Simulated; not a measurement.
# TiPd: other elements on the same sites

An exercise on one series of results from a longer session: the logs are not shown, and one member is left open.

Computed with an electronic-structure code (DFT PBEsol, scalar-relativistic, plane waves, PAW, unless a step's input says otherwise).

## The structure to begin with

The structure is cubic, space group Pm-3m (No. 221). The conventional cell has a = 3.132 Å, b = 3.132 Å, c = 3.132 Å, α = 90.00°, β = 90.00°, γ = 90.00°. Ti (site symmetry m-3m) has 8 Pd at 2.71 Å in its first shell of neighbours. Pd (site symmetry m-3m) is surrounded by 8 Ti at 2.71 Å.

As a file:

```
CELL_PARAMETERS angstrom
3.13190 0.00000 0.00000
0.00000 3.13190 0.00000
0.00000 0.00000 3.13190
ATOMIC_POSITIONS crystal
Ti 0.50000 0.50000 0.50000
Pd 0.00000 0.00000 0.00000
```

It is the result of an earlier relaxation at this level (volume 15.36 Å³/atom; gap on the mesh: none (metal)).

Set-up of the first run:

input.yaml reads:

```yaml
crystal:
  lattice:
    - [3.110340637, 0.0, 0.0]
    - [0.0, 3.110340637, 0.0]
    - [0.0, 0.0, 3.110340637]
  atoms:
    - { symbol: Ti, position: [0.5, 0.5, 0.5] }
    - { symbol: Pt, position: [0.0, 0.0, 0.0] }
basis:
  ecutwfc: 420
kpoints:
  mp_grid: { grid: [6, 6, 6] }
hamiltonian:
  xc: pbesol
scf:
  occupations: { method: gaussian, width: 0.1 }
output:
  forces: true
  stress: true
  eigenvalues: true
```

The run is started by

```
> dft run input.yaml --threads 1 --pin off --max-ram 2560MiB --backend cpu --events-out ev --progress --plain --runs-dir out
```

Among the steps run: A first look at the start (TiPt); The relaxation (TiPt); Probe: one point at the start (HfPd); Relaxing cell and atoms (HfPd); A first look at the start (ScAg); Rough relaxation on the coarse mesh (ScAg); Full relaxation (ScAg).

One of the session's tables, all rows but one given; the rest of the session is left out.

Lengths are those of the vectors of the cell that was run:

```
            swap  volume (Å³/atom)  a (Å)  b (Å)  c (Å)  ΔH_f (eV/atom)
            none             15.36  3.132  3.132  3.132          -0.478
         Pd → Pt                 ?      ?      ?      ?               ?
         Ti → Hf             17.75  3.287  3.287  3.287          -0.615
Pd → Ag, Ti → Sc             19.34  3.382  3.382  3.382          -0.306
```

**Question.** Estimate the row for Pd → Pt.

**Answer.** volume (Å³/atom): 15.48; a (Å): 3.140; b (Å): 3.140; c (Å): 3.140; ΔH_f (eV/atom): -0.784. In the column «volume (Å³/atom)» it lies between none (15.36) and Ti → Hf (17.75).

Lengths are those of the computed cell. Formation energies count from the elements' standard states in the same functional (gases as molecules), at zero temperature and without zero-point motion.

Wall-clock times with 2 atoms in the input: PBEsol single point (3 runs), 0.48 to 0.59 s each; PBEsol cell relaxation (5 runs), 1.8 to 19 s each. They ran on one thread of AMD EPYC 9R45 (Zen 5) or Intel Xeon 6975P-C (Granite Rapids). The times give a sense of scale, and aren't a controlled comparison. The hosts were shared, so the times are rough. The program was a development build.
